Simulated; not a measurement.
Input, command and steps of a relaxation.

```yaml
crystal:
  lattice:
    - [1.6159967923, 0.9329961831, 6.1383981835]
    - [-1.6159967923, 0.9329961831, 6.1383981835]
    - [0.0, -1.8659923661, 6.1383981835]
  atoms:
    - { symbol: Mo, position: [0.3331317781, 0.3331317781, 0.3331317781] }
    - { symbol: Se, position: [0.7563703031, 0.7563703031, 0.7563703031] }
    - { symbol: Se, position: [0.5767312521, 0.5767312521, 0.5767312521] }
basis:
  ecutwfc: 420
kpoints:
  mp_grid: { grid: [9, 9, 9] }
hamiltonian:
  xc: pbe
  dispersion: d3bj
scf:
  occupations: { method: gaussian, width: 0.02 }
output:
  forces: true
  stress: true
  eigenvalues: true
  write_density: true
  write_potential: true
  elf: true
  volumetric_format: npy
relax:
  adjacent_minimum: "off"
  f_tol: 0.01
  max_steps: 30
  cell: { stress_tol: 0.1, fix: [volume] }
```

```bash
dft run input.yaml --threads 1 --pin off --max-ram 2560MiB --backend cpu --events-out ev --progress --plain --runs-dir out
```

The calculation used DFT PBE+D3(BJ), scalar-relativistic, plane waves, PAW.

The volume is held at 0.94 times that of the relaxed cell.

Of 6 frames 5 are shown, positions in Å and forces in eV/Å; the SCF threshold varies from step to step. Steps run on the plane waves of an earlier cell, with a Pulay correction in the pressure. The basis is chosen afresh for the last frame, the zero of the energies, and at times for earlier ones too; energy and pressure step there, also at an unchanged geometry. The mark taken_back stands on steps that the optimiser undid.

```xyz
3
Lattice="1.6160 0.9330 6.1384 -1.6160 0.9330 6.1384 0.0000 -1.8660 6.1384" Properties=species:S:1:pos:R:3:forces:R:3 pbc="T T T" step=1 free_energy_over_end_meV_per_atom=4.68 pressure_GPa=6.47
Mo    0.0000    0.0000    6.1347    0.0000    0.0000   -0.0011
Se    0.0000    0.0000   13.9287    0.0000    0.0000    0.4828
Se    0.0000    0.0000   10.6206    0.0000    0.0000   -0.4817
3
Lattice="1.6283 0.9401 6.0459 -1.6283 0.9401 6.0459 0.0000 -1.8802 6.0459" Properties=species:S:1:pos:R:3:forces:R:3 pbc="T T T" step=2 free_energy_over_end_meV_per_atom=4.77 pressure_GPa=1.54 taken_back
Mo    0.0000    0.0000    6.0420    0.0000    0.0000   -0.0243
Se    0.0000    0.0000   13.7823    0.0000    0.0000   -0.4750
Se    0.0000    0.0000   10.3971    0.0000    0.0000    0.4993
3
Lattice="1.6211 0.9360 6.0997 -1.6211 0.9360 6.0997 0.0000 -1.8719 6.0997" Properties=species:S:1:pos:R:3:forces:R:3 pbc="T T T" step=3 free_energy_over_end_meV_per_atom=0.04 pressure_GPa=3.97
Mo    0.0000    0.0000    6.0957    0.0000    0.0000   -0.0022
Se    0.0000    0.0000   13.8714    0.0000    0.0000   -0.0039
Se    0.0000    0.0000   10.5233    0.0000    0.0000    0.0061
3
Lattice="1.6244 0.9378 6.0752 -1.6244 0.9378 6.0752 0.0000 -1.8757 6.0752" Properties=species:S:1:pos:R:3:forces:R:3 pbc="T T T" step=4 free_energy_over_end_meV_per_atom=0.04 pressure_GPa=3.89
Mo    0.0000    0.0000    6.0712    0.0000    0.0000   -0.0013
Se    0.0000    0.0000   13.8182    0.0000    0.0000    0.0145
Se    0.0000    0.0000   10.4788    0.0000    0.0000   -0.0132
3
Lattice="1.6228 0.9369 6.0871 -1.6228 0.9369 6.0871 0.0000 -1.8738 6.0871" Properties=species:S:1:pos:R:3:forces:R:3 pbc="T T T" step=6 free_energy_over_end_meV_per_atom=0.00 pressure_GPa=3.91
Mo    0.0000    0.0000    6.0831    0.0000    0.0000   -0.0007
Se    0.0000    0.0000   13.8444    0.0000    0.0000    0.0005
Se    0.0000    0.0000   10.5003    0.0000    0.0000    0.0001
```

Time: 75 s on 1 thread of Arm Neoverse V2, with other jobs on the host, peak memory 0.44 GiB.